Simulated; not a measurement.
The system is NbRh.

```
Rh Nb
1.0
     2.84200    0.00000    0.00000
     0.00000    2.84200    0.00000
     0.00000    0.00000    3.80900
Rh Nb
1 1
Direct
  0.50000 0.50000 0.50000
  0.00000 0.00000 0.00000
```

* Program: an electronic-structure code
* Task: single point
* Functional: PBE
* Potentials or basis: all-electron LAPW, scalar-relativistic
* Cutoff: 247 eV (chosen from the basis error)
* Basis error allowed: 0.001 eV/atom
* k mesh: 9 × 9 × 7
* Occupations: fermi-dirac, width 0.05 eV
* Spin: no spin polarisation

On this cell: pressure 7.3 GPa; largest force under 0.003 eV/Å; band gap on the k mesh none (metal or under the smearing width).

The same run follows on a disturbed copy (atoms moved at random, drawn with an rms of 0.05 Å):

```
Rh Nb
1.0
     2.84200    0.00000    0.00000
     0.00000    2.84200    0.00000
     0.00000    0.00000    3.80900
Rh Nb
1 1
Direct
  0.49796 0.49400 0.50008
  0.99886 0.01433 0.98273
```

Problem. What changes?

Solution. The energy (extrapolated to zero smearing) moves by +13.3 meV/atom; pressure 7.9 GPa; largest force 0.645 eV/Å; band gap on the k mesh none (metal or under the smearing width).

Forces on the atoms (eV/Å):
```
Rh   0.012  0.270 -0.585
Nb  -0.012 -0.270  0.585
```

Stress tensor (GPa, compression positive):
```
 6.77  0.00 -0.02
 0.00  6.65 -0.56
-0.02 -0.56 10.25
```

Timing: of two timed runs behind this (PBE single point; inputs of 2 atoms), the shorter took 38 s of wall time and the longer 4.7 min, on one thread of Arm Neoverse N1. Launch command: `dft run input.yaml --threads 1 --pin off --max-ram 3072MiB --backend cpu --events-out ev --progress --plain --runs-dir out`. The hosts were shared with other jobs. The program was a development build.
